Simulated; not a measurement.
CrF3, relaxation

The command:

```bash
dft run input.yaml --threads 2 --pin off --max-ram 4096MiB --backend cpu --events-out ev --progress --plain --runs-dir out
```

Input:

```yaml
crystal:
  lattice:
    - [2.323748, 4.024844, 0.0]
    - [-2.323748, 4.024844, 0.0]
    - [0.0, -2.683229, 4.381863]
  atoms:
    - { symbol: Cr, position: [0.0, 0.0, 0.0], spin: 3.0 }
    - { symbol: Cr, position: [0.5, 0.5, 0.5], spin: -3.0 }
    - { symbol: F, position: [0.908, 0.592, 0.75] }
    - { symbol: F, position: [0.25, 0.908, 0.75] }
    - { symbol: F, position: [0.592, 0.25, 0.75] }
    - { symbol: F, position: [0.092, 0.408, 0.25] }
    - { symbol: F, position: [0.75, 0.092, 0.25] }
    - { symbol: F, position: [0.408, 0.75, 0.25] }
kpoints:
  mp_grid: { grid: [5, 5, 5], shift: [0, 0, 0] }
magnetization:
  spin_polarized: true
scf:
  occupations: { method: gaussian, width: 0.0224 }
  lower_state_search: "off"
hamiltonian:
  pseudopotentials: { kind: paw }
  xc: pbe
basis:
  ecutwfc: 420
  fft_grid_basis: typed
relax:
  max_steps: 80
  cell: { p_target: 0.0 }
  f_tol: 0.03
output:
  forces: true
  stress: true
  eigenvalues: true
  bader: true
  populations: true
  elf: true
  write_potential: true
  volumetric_format: npy
  dos:
    e_range: [-12, 8]
    de: 0.05
    projected: { site_lists: { Cr: [Cr], F: [F] } }
checkpoint:
  read: saved_state
```

Origin of the cell: a database entry, scaled a little.

The saved state is a converged single point of the same cell, with its larger moments on Cr1 up, Cr2 down.

Output (shortened):

```
SCF iter   1: F=—  HF=-11609.309461 eV  Δρ=1.12e-2  dr2=1.83e-2  dr2_m=2.80e-2  M=0.000 μB ∫|m|=5.791 μB
SCF iter   2: F=—  HF=-11609.550578 eV  Δρ=6.72e-3  dr2=8.96e-3  dr2_m=2.23e-4  M=0.000 μB ∫|m|=5.791 μB  defer=1
SCF iter   3: F=—  HF=-11609.693511 eV  Δρ=6.38e-4  dr2=2.95e-4  dr2_m=4.88e-6  M=0.000 μB ∫|m|=5.790 μB  defer=4
SCF iter   4: F=—  HF=-11609.694744 eV  Δρ=2.56e-4  dr2=5.96e-5  dr2_m=2.65e-6  M=0.000 μB ∫|m|=5.790 μB  defer=5
SCF iter   5: F=—  HF=-11609.694372 eV  Δρ=1.30e-4  dr2=1.43e-5  dr2_m=1.33e-6  M=0.000 μB ∫|m|=5.790 μB  defer=6
SCF iter   6: F=—  HF=-11609.694384 eV  Δρ=9.12e-5  dr2=7.33e-6  dr2_m=6.89e-7  M=0.000 μB ∫|m|=5.790 μB  defer=6
SCF iter   7: F=—  HF=-11609.694398 eV  Δρ=1.98e-5  dr2=8.83e-7  dr2_m=1.56e-8  M=0.000 μB ∫|m|=5.791 μB  defer=6
SCF iter   8: F=—  HF=-11609.694399 eV  Δρ=6.79e-6  dr2=1.18e-7  dr2_m=1.56e-9  M=0.000 μB ∫|m|=5.791 μB  defer=6
SCF iter   9: F=-11609.694399 eV  HF=-11609.694399 eV  Δρ=3.07e-6  dr2=1.35e-8  dr2_m=4.74e-10  M=0.000 μB ∫|m|=5.791 μB
SCF iter  10: F=-11609.694399 eV  HF=-11609.694399 eV  Δρ=5.62e-7  dr2=8.39e-10  dr2_m=1.61e-11  M=0.000 μB ∫|m|=5.791 μB
SCF iter  11: F=-11609.694399 eV  HF=-11609.694399 eV  Δρ=1.59e-7  dr2=5.86e-11  dr2_m=8.14e-13  M=0.000 μB ∫|m|=5.791 μB
relax step   1: F+E_penalty+E_count = -11609.694399 eV  Δ(F+E_penalty+E_count) = +0.000e0 eV  max|allowed force component| = 2.111e-1 eV/Å  Δτ_max = 0.0000 Å  P = +14.814 GPa  Ω = 81.965 Å³  (11 SCF iters, accepted)
relax step   2: F+E_penalty+E_count = -11610.024026 eV  Δ(F+E_penalty+E_count) = -3.296e-1 eV  max|allowed force component| = 6.660e-2 eV/Å  Δτ_max = 0.0872 Å  P = +3.548 GPa  Ω = 90.005 Å³ […]
relax step   3: F+E_penalty+E_count = -11610.035328 eV  Δ(F+E_penalty+E_count) = -1.130e-2 eV  max|allowed force component| = 5.772e-3 eV/Å  Δτ_max = 0.0236 Å  P = +0.200 GPa  Ω = 92.557 Å³ […]
relax step   4: F+E_penalty+E_count = -11610.034863 eV  Δ(F+E_penalty+E_count) = +4.648e-4 eV  max|allowed force component| = 2.069e-3 eV/Å  Δτ_max = 0.0005 Å  P = +0.020 GPa  Ω = 92.672 Å³ […]
relax step   5: F+E_penalty+E_count = -11610.170955 eV  Δ(F+E_penalty+E_count) = -1.361e-1 eV  max|allowed force component| = 4.921e-4 eV/Å  Δτ_max = 0.0000 Å  P = +2.667 GPa  Ω = 92.672 Å³  stress off target by 2.99e0 GPa […]
relax step   6: F+E_penalty+E_count = -11610.191858 eV  Δ(F+E_penalty+E_count) = -2.090e-2 eV  max|allowed force component| = 3.727e-2 eV/Å  Δτ_max = 0.0307 Å  P = +0.839 GPa  Ω = 95.230 Å³ […]
relax step   7: F+E_penalty+E_count = -11610.187385 eV  Δ(F+E_penalty+E_count) = +4.474e-3 eV  max|allowed force component| = 4.169e-2 eV/Å  Δτ_max = 0.0448 Å  P = -0.420 GPa  Ω = 98.057 Å³ […]
relax step   8: F+E_penalty+E_count = -11610.186038 eV  Δ(F+E_penalty+E_count) = +1.347e-3 eV  max|allowed force component| = 5.889e-3 eV/Å  Δτ_max = 0.0194 Å  P = +0.159 GPa  Ω = 98.433 Å³ […]
relax step   9: F+E_penalty+E_count = -11610.184616 eV  Δ(F+E_penalty+E_count) = +1.422e-3 eV  max|allowed force component| = 1.362e-3 eV/Å  Δτ_max = 0.0006 Å  P = -0.035 GPa  Ω = 98.603 Å³ […]
relax step  10: F+E_penalty+E_count = -11610.234845 eV  Δ(F+E_penalty+E_count) = -5.023e-2 eV  max|allowed force component| = 1.661e-3 eV/Å  Δτ_max = 0.0000 Å  P = +0.294 GPa  Ω = 98.603 Å³  stress off target by 5.28e-1 GPa […]
relax step  11: F+E_penalty+E_count = -11610.233435 eV  Δ(F+E_penalty+E_count) = +1.410e-3 eV  max|allowed force component| = 2.185e-3 eV/Å  Δτ_max = 0.0202 Å  P = +0.117 GPa  Ω = 99.607 Å³ […]
relax step  12: F+E_penalty+E_count = -11610.231677 eV  Δ(F+E_penalty+E_count) = +1.758e-3 eV  max|allowed force component| = 8.128e-4 eV/Å  Δτ_max = 0.0065 Å  P = -0.007 GPa  Ω = 99.976 Å³ […]
relax step  13: F+E_penalty+E_count = -11610.239836 eV  Δ(F+E_penalty+E_count) = -8.159e-3 eV  max|allowed force component| = 8.059e-4 eV/Å  Δτ_max = 0.0000 Å  P = +0.047 GPa  Ω = 99.976 Å³  stress off target by 1.14e-1 GPa […]
relax step  14: F+E_penalty+E_count = -11610.238649 eV  Δ(F+E_penalty+E_count) = +1.187e-3 eV  max|allowed force component| = 8.122e-5 eV/Å  Δτ_max = 0.0065 Å  P = +0.007 GPa  Ω = 100.285 Å³ […]
relax step  15: F+E_penalty+E_count = -11610.239744 eV  Δ(F+E_penalty+E_count) = -1.095e-3 eV  max|allowed force component| = 1.375e-4 eV/Å  Δτ_max = 0.0000 Å  P = +0.015 GPa  Ω = 100.285 Å³  stress off target by 3.29e-2 GPa […]
SCF 15 converged in 6 iterations: F = -11610.239744 eV  dr2 = 1.36e-11
basis re-selected at this cell: Δ(F+E_penalty+E_count) = -1.095e-3 eV, ΔP = +0.008 GPa vs the last step (what re-selecting the basis moved, of the pressure what is left beyond the Pulay corre […]
SCF converged after 6 iterations
Magnetization: 0.0000 μB (35.0000 up, 35.0000 down)
Absolute magnetization: 5.8520 μB (∫|ρ↑−ρ↓|, with the PAW one-centre terms)
Spin contamination: 2.9331 ħ² per cell (⟨S²⟩ above its minimum at these occupations)
Per-site moments (μB) at R_I (Å): [(2.327870, 0.793530), (-2.327870, 0.793530), (6.644e-9, 0.793530), (6.644e-9, 0.793530), (6.644e-9, 0.793530), (6.644e-9, 0.793530), (6.644e-9, 0.793530), (6.644e-9, 0.793530)]
Free energy (F): -11610.239744 eV
Harris-Foulkes:  -11610.239744 eV  (|F-HF|=1.09e-11)
Internal energy: -11610.239744 eV  (E = F + TS)
E sigma→0 (E₀):  -11610.239744 eV
Fermi energy:    5.293262 eV
--- Per-component energies (eV) ---
  E_band       = -927.151083
  E_kinetic    = 1910.347865
  E_local      = -7936.902315  (includes V_loc(G=0)·N_el)
  E_nonlocal   = 600.978007
  E_hartree    = 3164.992291
  E_xc         = -751.523703
  E_vxc        = -960.928201  (∫ρ·V_xc dr)
  E_paw        = -3592.825794  (= ΣΔE_a)
  E_vpaw       = -870.644912  (= ΣTr[D̂ρ^β])
  E_aug_tail   = 0.013776  (compensation charges beyond the density's cutoff)
  E_ewald      = -5005.319872
  E_smearing   = -0.000000  (= −TS)
  Σ components = -11610.239744   (vs F -11610.239744, Δ=0.00e0)
--- Forces (eV/Å), atoms counted from 1 ---
  atom   1  Cr     0.000000    -0.000000     0.000000
  atom   2  Cr     0.000000    -0.000000     0.000000
  atom   3  F     -0.000138    -0.000001     0.000000
  atom   4  F      0.000070    -0.000118     0.000000
  atom   5  F      0.000068     0.000120     0.000000
  atom   6  F      0.000138     0.000001    -0.000000
  atom   7  F     -0.000070     0.000118    -0.000000
  atom   8  F     -0.000068    -0.000120    -0.000000
  max |Σ_I F_I| component: 2.85e-19 eV/Å
--- Stress (GPa, compression-positive) ---
        0.032912       0.000000      -0.000000
       -0.000000       0.032912      -0.000000
        0.000000      -0.000000      -0.019959
  P = ⅓ Tr σ = 0.0153 GPa (0.153 kbar)
--- Relaxed structure (11 steps of the walk, 11 accepted, 4 SCFs on fresh bases) ---
  F+E_penalty+E_count = -11610.239744 eV   max|allowed force component| = 1.375e-4 eV/Å   (the final SCF, on the basis selected at the relaxed cell)
  cell:  # Å, volume = 100.2849 Å³
    - [2.554786, 4.425019, -1.683e-7]
    - [-2.554786, 4.425019, -1.683e-7]
    - [1.087e-16, -2.950013, 4.435433]
  atoms:
    - { symbol: Cr, position: [-9.864e-19, 7.457e-19, 0.0] }
    - { symbol: Cr, position: [0.5, 0.5, 0.5] }
    - { symbol: F, position: [0.856378, 0.643622, 0.750000] }
    - { symbol: F, position: [0.250000, 0.856378, 0.750000] }
    - { symbol: F, position: [0.643622, 0.250000, 0.750000] }
    - { symbol: F, position: [0.143622, 0.356378, 0.250000] }
    - { symbol: F, position: [0.750000, 0.143622, 0.250000] }
    - { symbol: F, position: [0.356378, 0.750000, 0.250000] }
--- Löwdin populations: 8 sites ---
  site symbol       q [e]    m [muB]
     0     Cr     12.4502     2.6786
     1     Cr     12.4501    -2.6786
     2      F      7.4631     0.0000
     3      F      7.4631     0.0000
     4      F      7.4631     0.0000
     5      F      7.4631     0.0000
     6      F      7.4631     0.0000
     7      F      7.4631     0.0000
  spilling = 0.004587 (of n_electrons = 70.000000)
--- Bader charges: 8 sites ---
  site symbol  charge [e]  shift [e]    m [muB]
     0     Cr      1.9966     0.0023     2.7131
     1     Cr      1.9966     0.0023    -2.7131
     2      F     -0.6655     0.0008     0.0000
     3      F     -0.6655     0.0008     0.0000
     4      F     -0.6655     0.0008     0.0000
     5      F     -0.6655     0.0008     0.0000
     6      F     -0.6655     0.0008     0.0000
     7      F     -0.6655     0.0008     0.0000
  estimated error of the sums over rays = 1.3e-4 e
```

The starting structure.

Space group R-3c (No. 167); the run's cell has a = 4.647 Å, b = 4.647 Å, c = 5.138 Å, α = 116.89°, β = 116.89°, γ = 60.00°. Shortest distances: Cr–F 1.88 Å, F–F 2.65 Å, Cr–Cr 3.46 Å.

After:

Space group R-3c (No. 167); the run's cell has a = 5.110 Å, b = 5.110 Å, c = 5.327 Å, α = 118.66°, β = 118.66°, γ = 60.00°. Shortest distances: Cr–F 1.92 Å, F–F 2.72 Å.

| Item | Value |
| --- | --- |
| Free energy lowered by | 68.2 meV/atom |
| Volume change | 22.35 % |
| Final pressure | 0.02 GPa |
| Relaxation steps listed | 15 |
| Gap on the mesh | 1.74 eV |
| Site moments at the end (small spheres, which read low) | Cr1 +2.3, Cr2 -2.3 μB |
| Total moment | 0.00 μB |

Caveats: the magnetic state was chosen at the start cell and may not be the lowest after relaxing; the relaxation held the start's symmetry, so the end may be a saddle point.

It ran for 2.2 min on 2 threads of Arm Neoverse V1, on a shared host, peak memory 0.5 GiB, from a saved density.
